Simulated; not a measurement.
The system is Mo2C.

```
Mo C
1.0
     3.05605    0.00000    0.00000
    -1.52802    2.64662    0.00000
     0.00000    0.00000    4.63896
Mo C
2 1
Direct
  0.66667 0.33333 0.75023
  0.33333 0.66667 0.24977
  0.00000 0.00000 0.50000
```

The cell comes from a database or a generator and needn't be the stable form of this composition.

Base run:

- Program: an electronic-structure code
- Functional: r2SCAN
- Potentials or basis: all-electron LAPW, scalar-relativistic
- Cutoff: 303 eV
- Density cutoff: 1213 eV
- Basis error allowed: 0.002 eV/atom
- k mesh: 10 × 10 × 6
- Occupations: fermi-dirac, width 0.05 eV
- Spin: no spin polarisation

Its results: pressure -0.3 GPa; largest force 0.052 eV/Å.

Task: After a change of settings the same cell gave: pressure -10.5 GPa; largest force 0.226 eV/Å. Which change was it?
A. functional from r2SCAN to LDA
B. functional from r2SCAN to PBEsol; potentials or basis from all-electron LAPW, scalar-relativistic to all-electron PAW datasets made for the crystal
C. functional from r2SCAN to PBEsol
D. functional from r2SCAN to PBEsol; basis error allowed from 0.002 eV/atom to 0.001 eV/atom

Result: A.

Not every run made on this cell is shown here.

Time and hardware: 7 timed runs behind this (inputs of 3 atoms) took 7.8 to 58 s of wall time each (median 20 s), on 2 threads of various AMD EPYC and Arm Neoverse processors. The hosts were shared with other jobs. The program was a development build.
